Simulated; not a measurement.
**What DFT gives for Cr3Ir**

```yaml
crystal:
  lattice:
    - [4.64147, 0.00000, 0.00000]
    - [0.00000, 4.64147, 0.00000]
    - [0.00000, 0.00000, 4.64147]
  atoms:
    - { symbol: Ir, position: [0.00000, 0.00000, 0.00000] }
    - { symbol: Ir, position: [0.50000, 0.50000, 0.50000] }
    - { symbol: Cr, position: [0.25000, 0.00000, 0.50000] }
    - { symbol: Cr, position: [0.50000, 0.75000, 0.00000] }
    - { symbol: Cr, position: [0.75000, 0.00000, 0.50000] }
    - { symbol: Cr, position: [0.50000, 0.25000, 0.00000] }
    - { symbol: Cr, position: [0.00000, 0.50000, 0.75000] }
    - { symbol: Cr, position: [0.00000, 0.50000, 0.25000] }
```

The numbers come from plane-wave PAW DFT: r2SCAN, no spin polarisation, 500 eV, 6×6×6 Γ-centred k points, methfessel-paxton occupations (width 0.1397 eV). Nothing was relaxed.

- Forces: The forces vanish by the symmetry of the sites.
- Electronic structure: It is a metal, with about 11 states/eV a cell as the mean within 0.25 eV of the Fermi level, mostly Cr d (82 %) and Ir d (15 %).
- Formation energy: 0.15 eV an atom against the elements' usual phases (free molecules for gases, crystals otherwise, with no correction for O₂ or N₂), so at this geometry it isn't bound against them. Relaxing would lower it.
- Stress: The pressure is -5.7 GPa (compression positive), so with the atoms held at these fractions the cell would first shrink.

Origin: a database entry at a rescaled volume. Caveats: no spin polarisation, so a magnetic state may lie lower.

The run behind this (8 atoms in its input) took 79 s of wall time on one thread (processor not recorded). The program was a development build.
